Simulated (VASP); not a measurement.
LaSi2Ru3:

```
CELL_PARAMETERS angstrom
5.79927 0.00000 0.00000
-2.89963 5.02231 0.00000
0.00000 0.00000 3.49226
ATOMIC_POSITIONS crystal
La 0.00000 0.00000 0.00000
Si 0.33333 0.66667 0.00000
Si 0.66667 0.33333 0.00000
Ru 0.00000 0.50000 0.50000
Ru 0.50000 0.50000 0.50000
Ru 0.50000 0.00000 0.50000
```

The cell comes from a database or a generator and needn't be the stable form of this composition.

| Property | Result |
| --- | --- |
| Program | VASP 6.6.1 |
| Task | relaxation of cell and atoms |
| Functional | r2SCAN |
| Potentials or basis | VASP PAW PBE potentials, release 64 (La, Si, Ru_pv) |
| Cutoff | 600 eV |
| k mesh | 7 × 7 × 7 |
| Occupations | gaussian, width 0.1 eV |
| Spin | no spin polarisation |

At the start: pressure -3.0 GPa; volume 16.95 Å³/atom.

Where does the relaxation end?

Over 15 steps the energy falls by 14.5 meV/atom and the volume is 16.69 Å³/atom (-1.6 %); space group P6/mmm (No. 191, to 0.05 Å).

Step by step:
| step | energy change (eV) | largest force (eV/Å) | pressure (GPa) | volume (Å³) |
| --- | --- | --- | --- | --- |
| 1 | 0.0000 | 0.0000 | -3.00 | 101.71 |
| 2 | 0.0310 | 0.0000 | 5.79 | 97.12 |
| 3 | -0.0176 | 0.0000 | 0.11 | 99.96 |
| 4 | -0.0205 | 0.0000 | 0.09 | 99.98 |
| 5 | -0.0319 | 0.0000 | 0.00 | 100.03 |
| 6 | -0.0681 | 0.0000 | -0.10 | 100.09 |
| 7 | -0.0103 | 0.0000 | 0.96 | 99.96 |
| 8 | -0.0835 | 0.0000 | -0.01 | 100.09 |
| 9 | -0.0825 | 0.0000 | 0.26 | 100.06 |
| 10 | -0.0868 | 0.0000 | 0.09 | 100.08 |
| 11 | -0.0868 | 0.0000 | 0.11 | 100.08 |
| 12 | -0.0852 | 0.0000 | -0.93 | 100.64 |
| 13 | -0.0868 | 0.0000 | -0.02 | 100.15 |
| 14 | -0.0868 | 0.0000 | 0.05 | 100.10 |
| 15 | -0.0868 | 0.0000 | 0.00 | 100.13 |

Final structure:
```
CELL_PARAMETERS angstrom
5.93584 0.00000 0.00000
-2.96792 5.14059 0.00000
0.00000 0.00000 3.28150
ATOMIC_POSITIONS crystal
La 0.00000 0.00000 0.00000
Si 0.33333 0.66667 0.00000
Si 0.66667 0.33333 0.00000
Ru 0.00000 0.50000 0.50000
Ru 0.50000 0.50000 0.50000
Ru 0.50000 0.00000 0.50000
```

Caveat: the PAW data sets were made with another functional, which shifts forces and pressure a little.

The r2SCAN cell relaxation behind this (6 atoms in its input) took 57 min of wall time on one MPI rank of Intel Xeon 6975P-C (Granite Rapids). Command: `mpirun -np 1 vasp_std > vasp.out`. The host was shared with other jobs, which can slow a run.
